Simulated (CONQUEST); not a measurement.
The system is Te2W.

```
CELL_PARAMETERS angstrom
3.49600 0.00000 0.00000
0.00000 6.28200 0.00000
0.00000 0.00000 14.07000
ATOMIC_POSITIONS crystal
W 0.00000 0.90050 0.50000
W 0.50000 0.09950 0.00000
W 0.50000 0.54140 0.51490
W 0.00000 0.45860 0.01490
Te 0.50000 0.80020 0.36000
Te 0.00000 0.19980 0.86000
Te 0.00000 0.85170 0.11070
Te 0.50000 0.14830 0.61070
Te 0.50000 0.35590 0.15510
Te 0.00000 0.64410 0.65510
Te 0.00000 0.29410 0.40350
Te 0.50000 0.70590 0.90350
```

Program: CONQUEST 1.3. Alike in all runs: task single point; level PBE; no spin polarisation; cell as given; smearing fermi-dirac 0.05 eV.

Q: Order these runs on this cell by their pressure, lowest first.
A. potentials or basis PseudoDojo NC PBE, SZP, grid cutoff 120 Ha; k mesh 6 × 4 × 2; mesh quality not flagged
B. potentials or basis PseudoDojo NC PBE, SZ, grid cutoff 120 Ha; k mesh 4 × 3 × 1; mesh quality coarse
C. potentials or basis PseudoDojo NC PBE, DZP, grid cutoff 120 Ha; k mesh 4 × 3 × 1; mesh quality coarse

A: C (5.6 GPa), A (7.1 GPa), B (12.1 GPa).

Caveats: some runs use coarse meshes; this functional lacks dispersion, which binds the layers, so the pressure and a relaxed spacing across them are unreliable; the basis of atomic orbitals isn't converged, which shifts pressures, moduli and gaps; the atomic basis is small (some runs).

Timing: 3 timed runs behind this (PBE single point) took 71 s to 2.7 min of wall time each, on one thread of AMD EPYC 9R45 (Zen 5) or Intel Xeon Platinum 8488C (Sapphire Rapids). Launch command: `Conquest`. The hosts were shared with other jobs.
